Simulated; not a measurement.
**SnAu**

Computed with an electronic-structure code (plane waves, PAW, 500 eV cutoff): r²SCAN, scalar-relativistic, no spin polarisation, Γ-centred 10×10×6 mesh, 0.05 eV Gaussian smearing. The datasets are the program's generated set soft_2.

```yaml
crystal:
  lattice:
    - [4.35963, 0.00000, 0.00000]
    - [-2.17982, 3.77555, 0.00000]
    - [0.00000, 0.00000, 5.59014]
  atoms:
    - { symbol: Sn, position: [0.33333, 0.66667, 0.25000] }
    - { symbol: Sn, position: [0.66667, 0.33333, 0.75000] }
    - { symbol: Au, position: [0.00000, 0.00000, 0.00000] }
    - { symbol: Au, position: [0.00000, 0.00000, 0.50000] }
```

The chain of runs began from a cell as deposited in COD, expanded in volume. Of that entry: the entry's cell lengths or inner coordinates differ somewhat from later room-temperature determinations.

The run above is the reference. The same cell was run again with other input settings; several of them aren't fit for production, so the rows show the settings' effect and aren't properties of the material.

| keys changed | outcome | ΔE (meV/atom) | P (GPa) | gap on the mesh (eV) | cell moment (μB) | largest force component (eV/Å) | SCF iterations | rough core-seconds | new warnings |
| --- | --- | --- | --- | --- | --- | --- | --- | --- | --- |
| none (reference) | converged | 0.0 | 0.0 | metal | – | 0.000 | – | – | – |
| hamiltonian.dispersion: "d4"; kpoints.mp_grid.grid: [10, 10, 6] → [3, 3, 2] | converged | – | -0.3 | metal | – | 0.000 | 8 | 2 | – |
| basis.xc_grid: 1 | converged | -0.9 | 0.0 | metal | – | 0.000 | 7 | 7 | – |
| hamiltonian.hubbard: {"sites": [{"species": "Au", "l": "d", "u_eff": 5.0}], "double_counting": "amf"}; hamiltonian.dispersion: "d3bjatm" | converged | – | -1.2 | metal | – | 0.000 | 9 | 10 | filled band counts differ across k points |
| hamiltonian.pseudopotentials: {"kind": "paw", "source": "jth"} | converged | – | 0.1 | metal | – | 0.000 | 10 | 9 | cutoff below recommended; radial quadrature taken |
| basis.ecutrho_ratio: 4 → 6; hamiltonian.hubbard: {"sites": [{"species": "Au", "l": "d", "u_eff": 8.0}], "double_counting": "amf"} | converged | – | -0.1 | metal | – | 0.000 | 9 | 11 | filled band counts differ across k points |
| hamiltonian.hubbard: {"sites": [{"species": "Au", "l": "d", "u_eff": 1.0}], "double_counting": "fll"} | converged | – | 0.3 | metal | – | 0.000 | 8 | 9 | filled band counts differ across k points |
| scf.n_extra_bands: 2; scf.mixing.preconditioner: "kerker_dos" | converged | 0.0 | 0.0 | metal | – | 0.000 | 7 | 7 | – |

ΔE is the energy with the smearing extrapolated to zero. It is left out where the change alters the Hamiltonian or the spin treatment. The varied runs start from atomic densities (corrected by the program's trained start where that serves), with the default search for lower states unless a row changes it.

Problem. What happens with these changes: scf.convergence.dr2_threshold: 1e-09; kpoints.mp_grid.grid: [10, 10, 6] → [3, 3, 2]?

Solution. outcome converged, ΔE (meV/atom) 59.7, P (GPa) 0.8, gap on the mesh (eV) metal, largest force component (eV/Å) 0.000, SCF iterations 9, rough core-seconds 2.2, new warnings stress scf threshold loose.

Other pseudopotential files need their own cutoff; where it is too low, pressure and moments show the cutoff and not the files.

The pair part of a dispersion correction pulls inward (a three-body part mostly pushes out), and in metals and ionic crystals with large ions it often overbinds.

Of the reference: Scalar-relativistic only: spin–orbit splittings of the heavy atoms' levels are missing.

Hardware used for the timed runs behind this: 4 threads of AMD EPYC 9R45 (Zen 5). The hosts were shared, and the program was a development build.
